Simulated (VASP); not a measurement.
## ZrH2: single point with PBE

ZrH2:

```
CELL_PARAMETERS angstrom
0.00000 2.40923 2.40923
2.40923 0.00000 2.40923
2.40923 2.40923 0.00000
ATOMIC_POSITIONS crystal
Zr 0.00000 0.00000 0.00000
H 0.25000 0.25000 0.25000
H 0.75000 0.75000 0.75000
```

The cell is a database's computed one.

- Program: VASP 6.6.1
- Task: single point
- Functional: PBE
- Potentials or basis: VASP PAW PBE potentials, release 64 (Zr_sv_GW, H_GW)
- Cutoff: 450 eV
- k mesh: 4 × 4 × 4
- Occupations: gaussian, width 0.02 eV
- Spin: no spin polarisation

```yaml
Pressure: -2.2 GPa
Band_gap_on_the_k_mesh: none (metal or under the smearing width)
```

Levels at points of the mesh, in eV from the Fermi level:
| k point | band 4 | band 5 | band 6 | band 7 | band 8 | band 9 | band 10 | band 11 |
| --- | --- | --- | --- | --- | --- | --- | --- | --- |
| (0.00, 0.00, 0.00) | -27.15 | -9.69 | -1.48 | -0.38 | -0.38 | -0.38 | 2.15 | 2.15 |
| (0.50, 0.00, 0.00) | -27.23 | -7.49 | -4.60 | -0.27 | -0.27 | 3.49 | 3.49 | 4.54 |
| (0.50, 0.50, 0.00) | -27.36 | -6.62 | -4.70 | -3.40 | 3.65 | 3.74 | 3.74 | 6.59 |

Wall time 13 s on 1 thread of Intel(R) Xeon(R) Platinum 8175M CPU @ 2.50GHz (Skylake/Cascade Lake), with other jobs on the host, peak memory 0.14 GiB.

Caveat: the k mesh is coarse (spacing up to 0.56 Å⁻¹), so the values aren't converged.
